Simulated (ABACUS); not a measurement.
# VO2 (P-1) in ABACUS: reference runs, part 2 of 2

ABACUS 3.10.1.

## Step 3: Single point, PBE, collinear spin, ferromagnetic start (atoms moved at random, drawn with an rms of 0.05 Å)

Contents of INPUT:

```
INPUT_PARAMETERS
suffix              VO2
calculation         scf
basis_type          pw
pseudo_dir          ./
symmetry            1
dft_functional      pbe
ecutwfc             84
pseudo_rcut         10
nspin               2
nbands              64
ks_solver           dav
smearing_method     fd
smearing_sigma      0.00367493
scf_thr             1e-08
scf_nmax            100
mixing_type         broyden
mixing_beta         0.4
cal_force           1
cal_stress          1
kpar                4
```

Contents of STRU:

```
ATOMIC_SPECIES
V 50.9415 V.upf
O 15.9990 O.upf

LATTICE_CONSTANT
1.8897261246

LATTICE_VECTORS
2.9329758316 0.0000000000 0.0000000000
1.1360450753 7.2714389683 0.0000000000
1.2852847773 -0.0014234636 7.3028941829

ATOMIC_POSITIONS
Direct

V
0.0
4
0.3398010000 0.8166220000 0.4808630000 1 1 1 mag 2
0.8382010000 0.5180190000 0.8149850000 1 1 1 mag 2
0.1783110000 0.4806450000 0.1755820000 1 1 1 mag 2
0.6507820000 0.1832090000 0.5157530000 1 1 1 mag 2

O
0.0
8
0.2269470000 0.6328210000 0.9454310000 1 1 1 mag 0
0.8110370000 0.9507960000 0.3735480000 1 1 1 mag 0
0.7923190000 0.3651640000 0.0485780000 1 1 1 mag 0
0.1800730000 0.0556550000 0.6291050000 1 1 1 mag 0
0.1100450000 0.2953300000 0.3825340000 1 1 1 mag 0
0.5386450000 0.6215080000 0.2957760000 1 1 1 mag 0
0.4706120000 0.3726580000 0.7108960000 1 1 1 mag 0
0.8796070000 0.7002900000 0.6203670000 1 1 1 mag 0
```

Contents of KPT:

```
K_POINTS
0
Gamma
9 4 4 0 0 0
```

Potentials or basis: PseudoDojo NC SR 0.4.1 PBE standard, plane waves.

Started as:

```bash
OMP_NUM_THREADS=1 mpirun -np 4 abacus > log
```

running log:

```text
ABACUS v3.10.1

               Atomic-orbital Based Ab-initio Computation at UStc

 ------------------------------------------------------------------------------------

 READING GENERAL INFORMATION
                           global_out_dir = OUT.VO2/
                           global_in_card = INPUT
                               pseudo_dir = ./
                              orbital_dir =
                                    DSIZE = 4
                                    GSIZE = 1
[... 5 lines left out ...]

 READING ATOM TYPE 1
                               atom label = V
                      L=0, number of zeta = 1
                      L=1, number of zeta = 1
                      L=2, number of zeta = 1
             number of atom for this type = 4
               magnetization of element 1 = 2

 READING ATOM TYPE 2
                               atom label = O
                      L=0, number of zeta = 1
                      L=1, number of zeta = 1
                      L=2, number of zeta = 1
             number of atom for this type = 8
               magnetization of element 2 = 0

                        TOTAL ATOM NUMBER = 12
DIRECT COORDINATES
    atom                   x                   y                   z     mag                  vx                  vy                  vz
taud_V1            0.3398010000        0.8166220000        0.4808630000  2.0000        0.0000000000        0.0000000000        0.0000000000
taud_V2            0.8382010000        0.5180190000        0.8149850000  2.0000        0.0000000000        0.0000000000        0.0000000000
taud_V3            0.1783110000        0.4806450000        0.1755820000  2.0000        0.0000000000        0.0000000000        0.0000000000
taud_V4            0.6507820000        0.1832090000        0.5157530000  2.0000        0.0000000000        0.0000000000        0.0000000000
taud_O1            0.2269470000        0.6328210000        0.9454310000  0.0000        0.0000000000        0.0000000000        0.0000000000
taud_O2            0.8110370000        0.9507960000        0.3735480000  0.0000        0.0000000000        0.0000000000        0.0000000000
taud_O3            0.7923190000        0.3651640000        0.0485780000  0.0000        0.0000000000        0.0000000000        0.0000000000
taud_O4            0.1800730000        0.0556550000        0.6291050000  0.0000        0.0000000000        0.0000000000        0.0000000000
taud_O5            0.1100450000        0.2953300000        0.3825340000  0.0000        0.0000000000        0.0000000000        0.0000000000
taud_O6            0.5386450000        0.6215080000        0.2957760000  0.0000        0.0000000000        0.0000000000        0.0000000000
taud_O7            0.4706120000        0.3726580000        0.7108960000  0.0000        0.0000000000        0.0000000000        0.0000000000
taud_O8            0.8796070000        0.7002900000        0.6203670000  0.0000        0.0000000000        0.0000000000        0.0000000000

                          Volume (Bohr^3) = 1051.04
                             Volume (A^3) = 155.748

 Lattice vectors: (Cartesian coordinate: in unit of a_0)
             +2.93298                  +0                  +0
             +1.13605            +7.27144                  +0
             +1.28528         -0.00142346            +7.30289
 Reciprocal vectors: (Cartesian coordinate: in unit of 2 pi/a_0)
            +0.340951           -0.053268          -0.0600165
                   -0           +0.137524        +2.68059e-05
                   +0                  -0           +0.136932
 The esolver type has been set to : ksdft_pw

                PAO radial cut off (Bohr) = 10

 Read in pseudopotential file is V.upf
                     pseudopotential type = NC
          exchange-correlation functional = PBE
                 nonlocal core correction = 1
                        valence electrons = 13
                                     lmax = 2
                           number of zeta = 4
                     number of projectors = 6
                           L of projector = 0
[... 5 lines left out ...]
                PAO radial cut off (Bohr) = 10

 Read in pseudopotential file is O.upf
                     pseudopotential type = NC
          exchange-correlation functional = PBE
                 nonlocal core correction = 1
                        valence electrons = 6
                                     lmax = 2
                           number of zeta = 2
                     number of projectors = 5
                           L of projector = 0
[... 153 lines left out ...]
              fft grid for wave functions = [ 36, 81, 81 ]
                    number of plane waves = 16299
                         number of sticks = 573

 PARALLEL PW FOR WAVE FUNCTIONS
     PROC   COLUMNS(POT)             PW
        1            573          16299
 --------------- sum -------------------
        1            573          16299

 SETUP NONLOCAL PSEUDOPOTENTIALS IN PLANE WAVE BASIS
 V non-local projectors:
 projector 1 L=0
 projector 2 L=0
 projector 3 L=1
 projector 4 L=1
 projector 5 L=2
 projector 6 L=2
 O non-local projectors:
 projector 1 L=0
 projector 2 L=0
 projector 3 L=1
 projector 4 L=1
 projector 5 L=2
      TOTAL NUMBER OF NONLOCAL PROJECTORS = 176

 Init Non-Local PseudoPotential table :
 Init Non-Local-Pseudopotential done.

                                     npwx = 13700

 Make real space PAO into reciprocal space.
       max mesh points in Pseudopotential = 1001
     dq(describe PAO in reciprocal space) = 0.01
                                    max q = 1104

 number of pseudo atomic orbitals for V is 4
WARNING: norm of atomic wavefunction # 3 of atomic type V is 0.999996, renormalized
WARNING: norm of atomic wavefunction # 4 of atomic type V is 0.999746, renormalized

 number of pseudo atomic orbitals for O is 2

 -------------------------------------------
 SELF-CONSISTENT
 -------------------------------------------
                                 init_chg = atomic

 PW ALGORITHM --------------- ION=   1  ELEC=   1--------------------------------

          total magnetism (Bohr mag/cell) = 4
       absolute magnetism (Bohr mag/cell) = 4.47362
                        nelec for spin up = 52
                      nelec for spin down = 48
[... 337 lines left out ...]
 Density error is 2.62266539374e-09
                          Error Threshold = 7.08385039581e-11
----------------------------------------------------------
     Energy           Rydberg                 eV
----------------------------------------------------------
 E_KohnSham     -855.8115122408      -11643.9129804721
 E_KS(sigma->0) -855.8096159539      -11643.8871801650
 E_Harris       -855.8113417496      -11643.9106608194
 E_band         -94.4332528118       -1284.8303189144
 E_one_elec     -671.8336682566      -9140.7659965317
 E_Hartree      371.7695622331       5058.1843893361
 E_xc           -157.6955180763      -2145.5575948992
 E_Ewald        -398.0480955672      -5415.7221777631
 E_entropy(-TS) -0.0037925738        -0.0516006142
 E_descf        0.0000000000         0.0000000000
 E_exx          0.0000000000         0.0000000000
 E_Fermi        0.5037670293         6.8541020634
----------------------------------------------------------

 charge density convergence is achieved
 final etot is -11643.91298 eV
 EFERMI = 6.8541020634 eV

 STATE ENERGY(eV) AND OCCUPATIONS    NSPIN == 2
SPIN UP :
 1/19 kpoint (Cartesian) = 0.0000 0.0000 0.0000 (13627 pws)
       1       -59.2322     0.00694444
       2       -59.2223     0.00694444
       3       -59.1883     0.00694444
       4       -59.1778     0.00694444
       5       -33.1551     0.00694444
       6       -33.1089     0.00694444
[... 386 lines left out ...]
      63        9.96003    1.46196e-29
      64        10.3630    4.62330e-33

[... levels at 32 further k points ...]

------------------------------------------------------------------------------------------
 TOTAL-FORCE (eV/Angstrom)
------------------------------------------------------------------------------------------
                        V1        -0.0560837341        -0.0678578443        -0.5134662644
                        V2        -0.1525482825         0.2137406859        -0.1526191095
                        V3         0.1653993824        -0.0735612005         0.2535083773
                        V4         0.1812706669        -0.1739995582         0.9349621097
                        O1         0.2324808315        -0.5334617017         0.1119854436
                        O2         0.6453318648        -0.2422537861        -0.0072941617
                        O3        -0.2712166145         0.5958940552         0.3560799979
                        O4        -0.7642742458        -0.2280951106        -0.1269207869
                        O5         0.6554651364         0.6588981943        -0.7966096217
                        O6        -0.1572439705         0.0174126003        -0.0494854677
                        O7        -0.0819134494         0.1377168833        -0.3995431533
                        O8        -0.3966675853        -0.3044332174         0.3894026367
------------------------------------------------------------------------------------------

----------------------------------------------------------------
 TOTAL-STRESS (KBAR)
----------------------------------------------------------------
       -86.5091079874        31.0308913239        -2.6795130092
        31.0308913239       -61.2370888178        -9.6920993417
        -2.6795130092        -9.6920993417       -52.1028143944
----------------------------------------------------------------
 TOTAL-PRESSURE: -66.616337 KBAR

 --------------------------------------------
 !FINAL_ETOT_IS -11643.9129804721196706 eV
 --------------------------------------------
```

Results:

| Quantity | Value |
| --- | --- |
| Free energy | -11643.9130 eV |
| Pressure | -6.7 GPa |
| Largest force | 1.224 eV/Å |
| Band gap on the k mesh | none (metal or under the smearing width) |
| Net moment | 4.00 μB per cell |
| Absolute moment | 5.18 μB per cell |

Forces in eV/Å, atoms in the order of the input:
```
V   -0.056 -0.068 -0.513
V   -0.153  0.214 -0.153
V    0.165 -0.074  0.254
V    0.181 -0.174  0.935
O    0.232 -0.533  0.112
O    0.645 -0.242 -0.007
O   -0.271  0.596  0.356
O   -0.764 -0.228 -0.127
O    0.655  0.659 -0.797
O   -0.157  0.017 -0.049
O   -0.082  0.138 -0.400
O   -0.397 -0.304  0.389
```

Stress tensor (GPa, compression positive):
```
-8.65  3.10 -0.27
 3.10 -6.12 -0.97
-0.27 -0.97 -5.21
```

Caveat: there are fewer bands than atomic start orbitals, so a level may be missed at k points of high symmetry; semilocal functionals often make such compounds metallic where correlation or magnetic order opens a gap, which also shifts bond lengths.
